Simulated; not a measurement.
Crystal: Pd.

```
CELL_PARAMETERS angstrom
2.76256 0.00000 0.00000
-1.38128 2.39245 0.00000
0.00000 0.00000 9.11839
ATOMIC_POSITIONS crystal
Pd 0.66667 0.33333 0.75000
Pd 0.00000 0.00000 0.50000
Pd 0.33333 0.66667 0.25000
Pd 0.00000 0.00000 0.00000
```

This isn't the form of Pd at room conditions, which is fcc.

Base run:

```yaml
Program: an electronic-structure code
Functional: PBEsol
Potentials_or_basis: all-electron LAPW, scalar-relativistic
Cutoff: 264 eV
Density_cutoff: 1057 eV
Basis_error_allowed: 0.001 eV/atom
k_mesh: 11 × 11 × 3
Occupations: fermi-dirac, width 0.05 eV
Spin: no spin polarisation
```

Its results: pressure -6.0 GPa.

Question: The run is repeated on the same cell with these changes: functional from PBEsol to r2SCAN; basis error allowed from 0.001 eV/atom to 0.002 eV/atom. What comes out?

Answer: Pressure -1.1 GPa.

Not every run made on this cell is shown here.

Wall-clock times with 4 atoms in the input: PBEsol single point, 25 s on 2 threads of Arm Neoverse V2; r2SCAN band structure, 40 s on 2 threads of AMD EPYC 7R43 (Zen 3). Each time covers all that its run computed. The hosts were shared with other jobs. The program was a development build.
